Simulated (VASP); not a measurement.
Here is a VASP 6.6.1 calculation.

INCAR

```
SYSTEM = SrB6
ALGO     = Normal         ! electronic algorithm
EDIFF    = 1E-6           ! SCF threshold, eV
ENCUT    = 520            ! plane-wave cutoff, eV
ISIF     = 2              ! what is computed and relaxed
ISMEAR   = 0              ! smearing method
KPAR     = 2            
LASPH    = .True.         ! aspherical terms in the spheres
LCHARG   = .False.        ! write CHGCAR
LMIXTAU  = .True.       
LREAL    = .False.        ! projectors in reciprocal space
LWAVE    = .False.        ! write WAVECAR
METAGGA  = R2SCAN         ! meta-GGA
NBANDS   = 23             ! bands
NELM     = 80             ! most SCF steps
PREC     = Accurate       ! precision mode
SIGMA    = 0.02           ! smearing width, eV
```

Contents of KPOINTS:

```
k-points
0
Gamma
  6 6 6
  0 0 0
```

File POSCAR:

```
SrB6
1.0
    4.1900000000      0.0000000000      0.0000000000
    0.0000000000      4.1900000000      0.0000000000
    0.0000000000      0.0000000000      4.1900000000
Sr B
1 6
Direct
    0.0000000000      0.0000000000      0.0000000000
    0.5000000000      0.7930000000      0.5000000000
    0.5000000000      0.2070000000      0.5000000000
    0.7930000000      0.5000000000      0.5000000000
    0.2070000000      0.5000000000      0.5000000000
    0.5000000000      0.5000000000      0.7930000000
    0.5000000000      0.5000000000      0.2070000000
```

File KPOINTS_OPT:

```
path GXMGRX,MR
15
line-mode
reciprocal
 0.0000000000  0.0000000000  0.0000000000  G
 0.0000000000  0.5000000000  0.0000000000  X

 0.0000000000  0.5000000000  0.0000000000  X
 0.5000000000  0.5000000000  0.0000000000  M

 0.5000000000  0.5000000000  0.0000000000  M
 0.0000000000  0.0000000000  0.0000000000  G

 0.0000000000  0.0000000000  0.0000000000  G
 0.5000000000  0.5000000000  0.5000000000  R

 0.5000000000  0.5000000000  0.5000000000  R
 0.0000000000  0.5000000000  0.0000000000  X

 0.5000000000  0.5000000000  0.0000000000  M
 0.5000000000  0.5000000000  0.5000000000  R
```

Potentials or basis: VASP PAW PBE potentials, release 64 (Sr_sv, B).

Run with:

```console
$ cat potpaw_PBE.64/Sr_sv/POTCAR potpaw_PBE.64/B/POTCAR > POTCAR
$ mpirun -np 2 vasp_std > vasp.out
```

Question: Predict the pressure.

Answer: 1.4 GPa.

Question: Predict the largest force.

Answer: 0.896 eV/Å.

Question: Estimate the band gap on the k mesh.

Answer: 0.25 eV, direct.

Question: Estimate the band gap along the path.

Answer: 0.25 eV, direct.

Levels at the corners of the path, in eV from the valence-band top:
```
point  band 12  band 13  band 14  band 15  band 16  band 17
    Γ    -0.35    -0.35    -0.35     3.26     3.26     3.26
    X    -2.17    -1.55     0.00     0.25     4.02     4.02
    X    -2.17    -1.55     0.00     0.25     4.02     4.02
    M    -2.71    -1.25    -1.25     3.82     3.82     5.59
    M    -2.71    -1.25    -1.25     3.82     3.82     5.59
    Γ    -0.35    -0.35    -0.35     3.26     3.26     3.26
    Γ    -0.35    -0.35    -0.35     3.26     3.26     3.26
    R    -0.90    -0.90    -0.90     5.27     6.28     7.29
    R    -0.90    -0.90    -0.90     5.27     6.28     7.29
    X    -2.17    -1.55     0.00     0.25     4.02     4.02
    M    -2.71    -1.25    -1.25     3.82     3.82     5.59
    R    -0.90    -0.90    -0.90     5.27     6.28     7.29
```

Caveat: the PAW data sets were made with another functional, which shifts forces and pressure a little.

**Measured values to compare with.**

“Bulk Band Gaps in Divalent Hexaborides”, 2001, arxiv:cond-mat/0107429 reports, for a bulk crystal of SrB6: band gap 1.15 ± 0.1 eV.

Against the measured gap of SrB6, 1.15 eV (“Bulk Band Gaps in Divalent Hexaborides”, 2001, arxiv:cond-mat/0107429), the calculated 0.25 eV is off by -0.90 eV. Spin-orbit coupling on Sr is left out. The value is that of r2SCAN, without temperature or zero-point motion.

Cost: the r2SCAN band structure behind this (7 atoms in its input) took 2.1 min (wall time) on 2 MPI ranks of Intel Xeon Platinum 8259CL (Skylake/Cascade Lake). The host was shared with other jobs, which can slow a run.
